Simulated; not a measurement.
Polymorphs of WO2

These are results of DFT PBE+D3(BJ), scalar-relativistic, plane waves, PAW, not measurements. All cells share a 420 eV cutoff and Γ-centred k meshes spaced at most about 0.3 Å⁻¹ (about 0.25 or finer for metals, 2π included). No spin polarisation.

Formation energies are uncorrected and refer to the elements' standard structures at the same level (O₂ as a molecule).

These are static total energies at zero pressure. Larger cells and other orderings weren't all tried, so the list isn't exhaustive. These runs have no spin–orbit coupling, which can matter for W. Kohn–Sham gaps at this level usually fall short of measured ones. A magnetic state wasn't ruled out in cells without spin, among them P4_2/mnm, R-3m.

Invented guesses and database cells were relaxed alike, and ends that match in structure were merged. ΔE counts from the first row. Coordination counts O atoms around W (those within 1.25 times the shortest such distance or 1.15 times the sum of covalent radii; a plus sign parts nearer from farther groups). The ends were matched against large subsets of the Crystallography Open Database and the Materials Project, so a missing match doesn't prove that a structure is unreported.

```
#                             reached from        type and space group  atoms  Å³/atom  coordination  ΔE (meV/atom)  gap on mesh (eV)                    in databases
1                 a Materials Project cell  rutile, P4_2/mnm (No. 136)      6     11.1           W 6              0              0.00  Materials Project, matches COD
2  sheets of the CoO2 type stacked in turn              R-3m (No. 166)      3     12.5           W 6            353              0.00                        no match
3     close-packed anion layers stacked AB              P3m1 (No. 156)      3     13.8         W 1+3            557              0.94                        no match
```

The lowest: Space group P4_2/mnm (No. 136), tetragonal, a = 4.976 Å, c = 2.690 Å. Around W lie 6 O at 1.97–2.05 Å and 2 W at 2.69 Å; O has 3 W at 1.97–2.05 Å. Its energy over the elements is −1.86 eV/atom. It is a structure that the Crystallography Open Database (COD) lists.

```
W O
1.0
     4.97609    0.00000    0.00000
     0.00000    4.97609    0.00000
     0.00000    0.00000    2.69003
W O
2 4
Direct
  0.50000 0.50000 0.00000
  0.00000 0.00000 0.50000
  0.71987 0.71987 0.50000
  0.21987 0.78013 0.00000
  0.28013 0.28013 0.50000
  0.78013 0.21987 0.00000
```

The second: Space group R-3m (No. 166), trigonal, a = 2.884 Å, c = 15.657 Å. W has 6 O at 2.06 Å and 6 W at 2.88 Å; O has 3 W at 2.06 Å. Counting O atoms around W, the first and the second both have W 6. Cells relaxed within their symmetry can be saddle points. Some types were kept out of the candidates beforehand, so the set may lack a known form.

Rutile is clearly favoured among the three structures, and energy rises with volume throughout. In W(IV) oxide, two d electrons per metal remain for W–W bonding. Rutile directs them along chains of edge-sharing octahedra, with contacts of 2.69 Å, while its three-dimensional oxide network avoids facing oxygen layers. The R-3m sheets keep six W–O contacts but spread the d electrons over six longer W–W contacts, and bring together oxide layers that are less polarisable than those of the sulfides. In P3m1 the loss of W–O bonding probably outweighs any gain from opening a gap, which suggests that the d pair fills a single band split off by the trigonal field.

The uniform W–W spacing disagrees with the well-known monoclinic form of WO2, a distorted rutile with alternating short and long W–W distances. The likely cause is the six-atom cell, whose single W per chain repeat forbids pairing. The ranking therefore supports a rutile-derived framework, but not undistorted rutile as the ground state.
